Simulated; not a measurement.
The calculation used DFT PBE, scalar-relativistic, plane waves, PAW.

Structure of MoC:

```xyz
2
Lattice="2.9164 0.0000 0.0000 -1.4582 2.5257 0.0000 0.0000 0.0000 2.8240" Properties=species:S:1:pos:R:3 pbc="T T T"
Mo    0.0000    0.0000    0.0000
C     0.0000    1.6838    1.4120
```

Plane waves to 420 eV, a k mesh through Γ of 18×18×14 on the computed 2-atom cell and Gaussian smearing (0.10 eV); no spin polarisation.

Levels along Γ–M–K–Γ–A–L–H–A | L–M | H–K, in eV from the Fermi level, sorted by energy at each point. Points in fractions of the primitive reciprocal vectors: Γ (0.000 0.000 0.000), M (0.500 0.000 0.000), K (0.333 0.333 0.000), A (0.000 0.000 0.500), L (0.500 0.000 0.500), H (0.333 0.333 0.500).
```csv
point,"k (1/Å, with 2π)",band 6,band 7,band 8,band 9,band 10,band 11,band 12
Γ,0.000,-3.92,-3.18,-3.18,0.51,2.34,2.34,5.33
-,0.178,-3.92,-3.30,-3.06,-0.01,2.30,2.90,5.10
-,0.355,-4.17,-3.31,-2.72,-0.88,2.20,3.89,4.52
-,0.533,-4.73,-3.07,-2.19,-1.71,2.06,3.88,4.55
-,0.711,-5.31,-2.89,-2.39,-1.56,1.91,3.47,4.16
-,0.888,-5.76,-2.95,-2.90,-0.92,1.78,3.51,3.82
-,1.066,-6.04,-3.21,-3.15,-0.43,1.69,3.57,3.87
M,1.244,-6.14,-3.32,-3.27,-0.24,1.66,3.48,4.08
-,1.346,-6.12,-3.31,-3.27,-0.24,1.57,3.39,4.04
-,1.449,-6.06,-3.32,-3.29,-0.22,1.35,3.14,3.91
-,1.552,-5.96,-3.41,-3.25,-0.15,1.05,2.81,3.69
-,1.654,-5.83,-3.56,-3.22,0.02,0.76,2.48,3.40
-,1.757,-5.67,-3.77,-3.19,0.29,0.53,2.18,3.07
-,1.859,-5.54,-3.96,-3.18,0.38,0.59,1.96,2.78
K,1.962,-5.48,-4.05,-3.17,0.33,0.74,1.88,2.65
-,2.167,-5.64,-3.73,-3.16,0.23,0.50,1.99,3.22
-,2.372,-5.73,-3.16,-3.01,-0.61,0.91,2.30,3.97
-,2.578,-5.49,-2.81,-2.64,-1.39,1.40,2.83,4.22
-,2.783,-4.96,-2.93,-2.02,-2.01,1.82,3.52,4.42
-,2.988,-4.32,-3.25,-2.59,-1.14,2.12,4.23,4.32
-,3.193,-3.93,-3.32,-3.02,-0.14,2.29,3.05,5.03
Γ,3.398,-3.92,-3.18,-3.18,0.51,2.34,2.34,5.33
-,3.557,-3.95,-3.12,-3.12,0.47,2.03,2.03,5.47
-,3.716,-4.10,-2.97,-2.97,0.46,1.36,1.36,5.65
-,3.875,-4.51,-2.74,-2.74,0.62,0.62,0.74,5.58
-,4.034,-5.20,-2.47,-2.47,-0.02,-0.02,1.36,5.23
-,4.193,-6.03,-2.21,-2.21,-0.47,-0.47,2.18,4.77
-,4.352,-6.79,-2.05,-2.05,-0.70,-0.70,2.90,4.38
A,4.511,-7.14,-2.01,-2.01,-0.76,-0.76,3.19,4.23
-,4.688,-7.00,-2.16,-2.08,-0.93,-0.61,3.32,4.20
-,4.866,-6.62,-2.55,-2.28,-1.29,-0.19,3.62,4.21
-,5.044,-6.16,-3.02,-2.62,-1.50,0.48,3.92,4.39
-,5.221,-5.83,-3.46,-3.02,-1.28,1.33,4.15,4.79
-,5.399,-5.74,-3.81,-3.38,-0.56,2.22,4.23,5.32
-,5.577,-5.77,-4.03,-3.63,0.30,2.95,4.15,5.80
L,5.755,-5.80,-4.10,-3.72,0.73,3.25,4.05,6.00
-,5.857,-5.76,-4.57,-3.25,0.59,3.42,4.05,5.94
-,5.960,-5.64,-5.15,-2.67,0.28,3.74,4.14,5.78
-,6.062,-5.68,-5.46,-2.13,-0.05,3.80,4.60,5.59
-,6.165,-6.14,-5.26,-1.69,-0.33,3.72,5.21,5.43
-,6.268,-6.49,-5.09,-1.36,-0.50,3.62,5.32,5.79
-,6.370,-6.70,-4.98,-1.17,-0.57,3.53,5.27,6.24
H,6.473,-6.78,-4.95,-1.11,-0.58,3.49,5.26,6.42
-,6.678,-6.50,-5.04,-1.29,-0.69,3.66,5.22,5.71
-,6.883,-5.80,-5.22,-1.64,-1.10,3.79,4.36,5.00
-,7.088,-5.47,-4.84,-1.97,-1.55,2.42,4.19,4.66
-,7.293,-5.90,-3.80,-2.17,-1.69,1.04,4.03,4.35
-,7.499,-6.47,-2.87,-2.19,-1.43,0.04,3.72,4.18
-,7.704,-6.96,-2.23,-2.08,-0.98,-0.56,3.36,4.19
A,7.909,-7.14,-2.01,-2.01,-0.76,-0.76,3.19,4.23
L,7.909,-5.80,-4.10,-3.72,0.73,3.25,4.05,6.00
-,8.068,-5.92,-3.99,-3.63,0.61,3.22,3.78,6.07
-,8.227,-6.18,-3.66,-3.50,0.25,3.15,3.30,6.15
-,8.386,-6.37,-3.52,-3.13,-0.33,3.03,3.08,6.17
-,8.545,-6.41,-3.71,-2.43,-1.05,2.87,3.24,5.19
-,8.704,-6.31,-3.86,-1.83,-1.59,2.59,3.62,4.24
-,8.863,-6.18,-3.74,-2.61,-0.73,2.07,3.65,3.95
M,9.021,-6.14,-3.32,-3.27,-0.24,1.66,3.48,4.08
H,9.021,-6.78,-4.95,-1.11,-0.58,3.49,5.26,6.42
-,9.180,-6.67,-4.90,-1.39,-0.60,3.38,5.23,6.43
-,9.339,-6.37,-4.75,-2.11,-0.67,3.09,5.05,6.53
-,9.498,-5.89,-4.50,-3.05,-0.74,2.73,4.66,5.52
-,9.657,-5.30,-4.13,-4.00,-0.76,2.39,4.07,4.16
-,9.816,-4.79,-4.70,-3.71,-0.62,2.11,2.83,3.41
-,9.975,-5.30,-4.23,-3.33,-0.23,1.60,1.94,2.87
K,10.134,-5.48,-4.05,-3.17,0.33,0.74,1.88,2.65
```

Run time: the PBE single point behind this (2 atoms in its input) took 58 s (wall time) on one thread (processor not recorded). The program was a development build.
